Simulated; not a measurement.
The cell is COD entry 7221199, as deposited and not checked against the literature; nothing was relaxed.

CaMg$_{2}$As$_{2}$: DFT, PBE, all-electron LAPW, scalar-relativistic.

```yaml
crystal:
  lattice:
    - [4.3399998907, 0.0, 0.0]
    - [-2.1699999453, 3.7585501578, 0.0]
    - [0.0, 0.0, 7.13]
  atoms:
    - { symbol: Ca, position: [0.0, 0.0, 0.0] }
    - { symbol: Mg, position: [0.3333333333, 0.6666666667, 0.6342] }
    - { symbol: Mg, position: [0.6666666667, 0.3333333333, 0.3658] }
    - { symbol: As, position: [0.3333333333, 0.6666666667, 0.2507] }
    - { symbol: As, position: [0.6666666667, 0.3333333333, 0.7493] }
kpoints:
  mp_grid: { grid: [7, 7, 4] }
  band_path:
    path:
      - [0.0, 0.0, 0.0]
      - [0.5, 0.0, 0.0]
      - [0.3333333333, 0.3333333333, 0.0]
      - [0.0, 0.0, 0.0]
      - [0.0, 0.0, 0.5]
      - [0.5, 0.0, 0.5]
      - [0.3333333333, 0.3333333333, 0.5]
      - [0.0, 0.0, 0.5]
      - [0.5, 0.0, 0.5]
    npoints: 8
scf:
  occupations: { method: fermi_dirac, width: 0.08 }
hamiltonian:
  xc: pbe
  pseudopotentials: { kind: all_electron, lapw: { basis_error: 0.0005 } }
output:
  forces: true
  stress: true
  eigenvalues: true
  fatbands: true
  populations: true
  dos: { projected: true, de: 0.2, e_range: [-14, 8] }
```

Output:

```
Ca: projections on atomic orbitals take those of the free atom 1s2 2s2 2p6 3s2 3p6 4s2, of charge +0.00 (hamiltonian.pseudopotentials.projection_atoms)
Mg: projections on atomic orbitals take those of the free atom 1s2 2s2 2p6 3s2, of charge +0.00 (hamiltonian.pseudopotentials.projection_atoms)
As: projections on atomic orbitals take those of the free atom 1s2 2s2 2p6 3s2 3p6 3d10 4s2 4p3, of charge +0.00 (hamiltonian.pseudopotentials.projection_atoms)
LAPW: plane waves up to 7.870 Å⁻¹, error target 5.0e-4 eV per atom; small_component_spin mean_spin; Mg in spheres of 1.240 Å, 10 of its electrons in bands, Dirac shells []; Ca in spheres of 1.396 Å, 16 of its electrons in bands, Dirac shells []; As in spheres of 1.396 Å, 23 of its electrons in bands, Dirac shells []
Engine: dft
Pseudopotentials: kind: all_electron
Pseudopotential: Ca, LAPW, valence charge 16, Koelling and Harmon's equation, gaussian nucleus
Pseudopotential: Mg, LAPW, valence charge 10, Koelling and Harmon's equation, gaussian nucleus
Pseudopotential: As, LAPW, valence charge 23, Koelling and Harmon's equation, gaussian nucleus
Functional definition: PBE
  parameter kappa = 0.804
  parameter beta = 0.06672455060314922
  exchange = pbe_x(kappa = kappa, mu = beta*pi^2/3)
  correlation = pbe_c(beta = beta)
Crystal: 5 atoms, lattice volume = 116.305 Å³
Basis set: ecut = 235.98977387465726 eV, 989 PW (Γ), exchange–correlation at level 2
Bands: 50, of which v1, the nominal top of the filled ones, is band 41 counted from 1 (40 counted from 0)
Symmetry: 12 space group operations
Space group: P-3m1 (ITA 164), of the structure as read, at distance tolerance 4.9e-5 Å
k-points: 28 of 196
Non-local potential: Ca, projectors of the file, none
Non-local potential: Mg, projectors of the file, none
Non-local potential: As, projectors of the file, none
Initial density: superposition of atomic densities (chi_scale 0.1, normalization cell, long waves kept (reshape's long-wave potential 0.09 eV rms))
Initial wavefunctions: plane waves of lowest kinetic energy (no species holds an atomic orbital)
Functional: x = pbe(κ = 0.804, μ = 0.2195149727645171), c = pbe(β = 0.06672455060314922)
iter 1 solved again at ethr=3.45e-3 eV; its pass at ethr=1.00e-1 eV (dr2=2.83e0 eV) is discarded
SCF iter   1: F=—  HF=-152470.628233 eV  |F-HF|=—  |Δ(HF+E_count)|=         —  Δρ=3.06e-2  dr2=2.83e0  ethr=3.45e-3  ⟨swp⟩=2.0  Hψ=8965  notcnv=0
preconditioner: auto → Resta (q_TF=auto, 2.574 Å⁻¹)  ε∞=3.6  [insulator: Δε(μ)=1.889 eV  Ē_g=8.473 eV  σ=0.080 eV  W_gap=1.00  n_scr=34 (ndim 8)  ℏωp=13.8 eV  f_vac=0.011  D(μ)=0.00/eV (n_scr^D=0)  ε∞_Penn≈3.6]
SCF iter   2: F=—  HF=-152469.945652 eV  |F-HF|=—  |Δ(HF+E_count)|=   6.83e-1  Δρ=1.63e-2  dr2=7.19e-1  ethr=3.45e-3  ⟨swp⟩=2.0  Hψ=4285  notcnv=0  defer=1
SCF iter   3: F=—  HF=-152469.826392 eV  |F-HF|=—  |Δ(HF+E_count)|=   1.19e-1  Δρ=5.49e-3  dr2=7.86e-2  ethr=8.77e-4  ⟨swp⟩=2.0  Hψ=4054  notcnv=0
iter 4 solved again at ethr=1.63e-6 eV; its pass at ethr=9.58e-5 eV (dr2=1.34e-3 eV) is discarded
SCF iter   4: F=—  HF=-152469.840216 eV  |F-HF|=—  |Δ(HF+E_count)|=         —  Δρ=1.04e-3  dr2=1.34e-3  ethr=1.63e-6  ⟨swp⟩=2.0  Hψ=7016  notcnv=0
the basis was enlarged: its passes take 849.9 KiB over the memory plan, 2 of 2 planned eigensolver slots
SCF iter   5: F=—  HF=-152469.831216 eV  |F-HF|=—  |Δ(HF+E_count)|=   9.00e-3  Δρ=4.42e-4  dr2=3.86e-4  ethr=1.63e-6  ⟨swp⟩=3.0  Hψ=4282  notcnv=0
SCF iter   6: F=—  HF=-152469.831445 eV  |F-HF|=—  |Δ(HF+E_count)|=   2.29e-4  Δρ=2.27e-4  dr2=1.19e-4  ethr=4.71e-7  ⟨swp⟩=3.0  Hψ=4225  notcnv=0
SCF iter   7: F=—  HF=-152469.831566 eV  |F-HF|=—  |Δ(HF+E_count)|=   1.21e-4  Δρ=7.08e-5  dr2=1.45e-5  ethr=1.45e-7  ⟨swp⟩=3.0  Hψ=4304  notcnv=0
SCF iter   8: F=—  HF=-152469.831572 eV  |F-HF|=—  |Δ(HF+E_count)|=   6.13e-6  Δρ=1.90e-5  dr2=7.24e-7  ethr=1.77e-8  ⟨swp⟩=3.0  Hψ=4312  notcnv=0
SCF iter   9: F=-152469.831573 eV  HF=-152469.831573 eV  |F-HF|=5.03e-8  |Δ(HF+E_count)|=   6.83e-7  Δρ=6.81e-6  dr2=5.68e-8  ethr=8.82e-10  ⟨swp⟩=3.0  Hψ=4318  notcnv=0
SCF 1 converged in 9 iterations: F = -152469.831573 eV  dr2 = 5.68e-8
NSCF: frozen V_eff on 65 k-points
SCF converged after 9 iterations
Free energy (F): -152469.831573 eV
Harris-Foulkes:  -152469.831573 eV  (|F-HF|=5.03e-8)
Internal energy: -152469.831553 eV  (E = F + TS)
E sigma→0 (E₀):  -152469.831563 eV
Entropy (-TS):   -0.000020 eV (-0.004 meV/atom)
Fermi energy:    8.103593 eV
--- Per-component energies (eV) ---
  E_band       = -5380.448841
  E_kinetic    = 155375.759603
  E_xc         = -6447.480876
  E_electrostatic = -301398.110280  (all electrons and nuclei)
  E_smearing   = -0.000020  (= −TS)
  E_closure    = 0.000000  (closes the sum)
  E_atoms      = -152450.857274  (free atoms, spherical and without spin; not in F)
  Σ components = -152469.831573   (vs F -152469.831573, Δ=0.00e0)
  Basis errors (estimates in eV, not in F): energy 1.9e-4 per atom: plane waves 1.7e-4 (9.4e-5 summed), levels above the bands 4.5e-28, relativity 3.4e-8, radial functions 2.4e-5, core shells 1.5e-7; eigenvalues (radial functions only) 1.0e-6; not estimated: angular momenta, meshes, grids; target (lapw.basis_error) 5.0e-4; muffin-tin radii Mg 1.240 Å, Ca 1.396 Å, As 1.396 Å
--- Forces (eV/Å), atoms counted from 1 ---
  atom   1  Ca    -0.00000000    -0.00000000     0.00000000
  atom   2  Mg     0.00000000     0.00000000    -0.02702317
  atom   3  Mg    -0.00000000    -0.00000000     0.02702317
  atom   4  As    -0.00000000    -0.00000000    -0.12262326
  atom   5  As     0.00000000     0.00000000     0.12262326
  max |Σ_I F_I| component: 3.47e-18 eV/Å
--- Stress (GPa, compression-positive) ---
        1.265530      -0.000000       0.000000
       -0.000000       1.265530       0.000000
        0.000000       0.000000       0.732616
  P = ⅓ Tr σ = 1.0879 GPa (10.879 kbar)
--- Band table (eV; the first three rows and the last of 28) ---
  k-point 0: bands = ["-320.5748", "-320.5748", "-320.5740", "-176.2370", "-176.2370", "-119.6116", "-119.6116", "-119.6062", "-119.6062", "-119.6062", "-119.6062", "-67.9112", "-67.9094", "-34.6755", "-34.6695", "-34.6695", "-34.6665", "-34.6620", "-34.6620", "-33.1862", "-26.6557", "-26.6557", "-26.6557", "-26.6557", "-26.6542", "-26.6541", "-26.6468", "-26.6468", "-26.6466", "-26.6466", "-14.2229", "-14.1802", "-14.1802", "-3.1888", "-2.2748", "3.4081", "6.4432", "6.4432", "7.3886", "7.3886", "7.5083", "9.1755", "9.7127", "10.3766", "10.6609", "10.6609", "11.2786", "11.2786", "12.3483", "12.3483"]
  k-point 1: bands = ["-320.5748", "-320.5748", "-320.5740", "-176.2370", "-176.2370", "-119.6116", "-119.6116", "-119.6062", "-119.6062", "-119.6062", "-119.6062", "-67.9112", "-67.9094", "-34.6755", "-34.6695", "-34.6695", "-34.6665", "-34.6620", "-34.6620", "-33.1862", "-26.6558", "-26.6558", "-26.6556", "-26.6556", "-26.6543", "-26.6541", "-26.6468", "-26.6468", "-26.6466", "-26.6466", "-14.2230", "-14.1802", "-14.1802", "-3.0848", "-2.4304", "3.8054", "6.4180", "6.5412", "6.5412", "7.2189", "7.2189", "9.7167", "9.9282", "10.5716", "10.5716", "10.9135", "11.5613", "11.5613", "12.6767", "12.6767"]
  k-point 2: bands = ["-320.5748", "-320.5748", "-320.5740", "-176.2370", "-176.2370", "-119.6116", "-119.6116", "-119.6062", "-119.6062", "-119.6062", "-119.6062", "-67.9112", "-67.9094", "-34.6755", "-34.6695", "-34.6695", "-34.6666", "-34.6620", "-34.6620", "-33.1862", "-26.6558", "-26.6558", "-26.6556", "-26.6556", "-26.6543", "-26.6541", "-26.6468", "-26.6468", "-26.6466", "-26.6466", "-14.2230", "-14.1802", "-14.1802", "-2.8809", "-2.6835", "4.5960", "5.2551", "6.7266", "6.7266", "6.9675", "6.9675", "9.7257", "10.1782", "10.4799", "10.4799", "12.0449", "12.1190", "12.1190", "12.6832", "12.6832"]
  k-point 27: bands = ["-320.5748", "-320.5748", "-320.5740", "-176.2370", "-176.2370", "-119.6116", "-119.6116", "-119.6062", "-119.6062", "-119.6062", "-119.6062", "-67.9105", "-67.9101", "-34.6749", "-34.6743", "-34.6710", "-34.6628", "-34.6621", "-34.6611", "-33.1837", "-26.6559", "-26.6559", "-26.6557", "-26.6554", "-26.6539", "-26.6539", "-26.6467", "-26.6467", "-26.6466", "-26.6465", "-14.2188", "-14.2101", "-14.2059", "-2.1919", "-2.0971", "3.8441", "3.8488", "4.8502", "5.1592", "6.2270", "6.4500", "9.9562", "10.0780", "11.2839", "11.4708", "12.0283", "12.4221", "12.4666", "13.0520", "13.3850"]
--- Löwdin populations: 5 sites ---
  site symbol       q [e]
     0     Ca     18.4559
     1     Mg     10.6748
     2     Mg     10.6748
     3     As     34.7859
     4     As     34.7859
  spilling = 0.005660 (of n_electrons = 110.000000)
```

populations.tsv:

```
# site	symbol	l	j	q
# orbitals = lowdin
# n_electrons = 110.000000
# spilling = 0.005660
# projection_atom_Ca: 1s2 2s2 2p6 3s2 3p6 4s2
# projection_atom_Mg: 1s2 2s2 2p6 3s2
# projection_atom_As: 1s2 2s2 2p6 3s2 3p6 3d10 4s2 4p3
0	Ca	0_1S	-	1.999993
0	Ca	0_2S	-	1.999558
0	Ca	0_3S	-	1.986020
0	Ca	0_4S	-	0.475317
0	Ca	1_2P	-	5.999993
0	Ca	1_3P	-	5.995008
1	Mg	0_1S	-	1.999913
1	Mg	0_2S	-	1.990728
1	Mg	0_3S	-	0.684818
1	Mg	1_2P	-	5.999362
2	Mg	0_1S	-	1.999913
2	Mg	0_2S	-	1.990728
2	Mg	0_3S	-	0.684818
2	Mg	1_2P	-	5.999362
3	As	0_1S	-	1.999997
3	As	0_2S	-	1.999850
3	As	0_3S	-	1.996686
3	As	0_4S	-	1.802306
3	As	1_2P	-	5.999998
3	As	1_3P	-	5.999263
3	As	1_4P	-	4.988459
3	As	2_3D	-	9.999360
4	As	0_1S	-	1.999997
4	As	0_2S	-	1.999850
4	As	0_3S	-	1.996686
4	As	0_4S	-	1.802306
4	As	1_2P	-	5.999998
4	As	1_3P	-	5.999263
4	As	1_4P	-	4.988459
4	As	2_3D	-	9.999360
```

Cost: the run behind this (5 atoms in its input) took 34 s on 2 threads (processor not recorded). The program was a development build.
